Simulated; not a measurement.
Wires are cut from relaxed bulk TaC (Fm-3m, 11.20 Å³/atom, gap on the mesh 0.00 eV); atoms and period are relaxed, and energies count from that bulk.

Level of theory: DFT PBE, scalar-relativistic, plane waves, PAW.

Cutoff 420 eV, Gaussian smearing of 0.05 eV, energies at zero smearing, symmetry of each start kept, no spin polarisation.

```json
{"start": "[111] wire, 8 host atoms a period", "atoms": "8", "k mesh": "1×1×7", "excess energy (eV per host atom)": "2.633", "line energy (eV/Å)": "2.738", "period (Å)": "7.692", "gap on the mesh (eV)": "0.12"}
{"start": "[111] wire, 18 host atoms a period", "atoms": "18", "k mesh": "1×1×7", "excess energy (eV per host atom)": "1.739", "line energy (eV/Å)": "3.799", "period (Å)": "8.241", "gap on the mesh (eV)": "0"}
```

Spin-orbit coupling is left out, which matters for the bands of heavy elements. An odd mesh misses points on the zone edge, so a gap read on it can be too wide.

Gaps under about 0.2 eV rest on few k points and may close between them. Each run keeps its start's symmetry and one magnetic start, so lower states can exist.

Cost: 2 runs of about 34 core-minutes in all, on Arm Neoverse V2 (shared hosts).